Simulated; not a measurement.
Runs of the program on Ti2FeS4 (Heideite). The structure is monoclinic, space group C2/m (No. 12). The conventional cell has a = 13.340 Å, b = 3.437 Å, c = 5.953 Å, α = 90.00°, β = 116.40°, γ = 90.00°. Fe (site symmetry 2/m) has 6 S at 2.48 to 2.49 Å as nearest neighbours. Ti (site symmetry m) has 6 S at 2.48 Å as nearest neighbours. S (site symmetry m) has 3 Ti at 2.48 Å and 1 Fe at 2.49 Å as nearest neighbours. S (site symmetry m) is surrounded by 3 Ti at 2.48 Å and 2 Fe at 2.48 Å.

```tsv
spin	gap on the mesh (eV)	pressure (GPa)	moment (μB)	largest force (eV/Å)
collinear, ferromagnetic start	none	-4.7	2.36	0.67
collinear, random start	none	-4.7	2.36	0.67
collinear, antiferromagnetic start	none	-4.7	2.36	0.67
off	none	(a)	-	0.83
collinear, ferrimagnetic start	none	-4.7	2.36	0.67
```

Alike in all rows: task single point; level PBE; potentials or basis built-in PAW; cell as given; k mesh 8 × 8 × 5; cutoff (eV) 420; smearing fermi-dirac 0.05 eV.

Q: Estimate the missing entries.

A: (a) -9.1.

Caveats: the cell's inner coordinates are idealised or old, which leaves forces on the atoms; a cell with one magnetic atom can't hold antiferromagnetic order, which such compounds often take (some runs); the starting moments weren't kept (some runs).

A gap of «none» marks a metal or a gap under the smearing width.

Cost: 5 timed runs behind this (PBE single point; inputs of 7 atoms) took 11 to 71 s of wall time each (median 64 s), on 4 threads of Intel Xeon Platinum 8175M (Skylake/Cascade Lake). Launch command: `dft run input.yaml --threads 4 --pin off --max-ram 11264MiB --backend cpu --events-out ev --progress --plain --runs-dir out`. The hosts were shared, so the times are rough. The program was a development build.
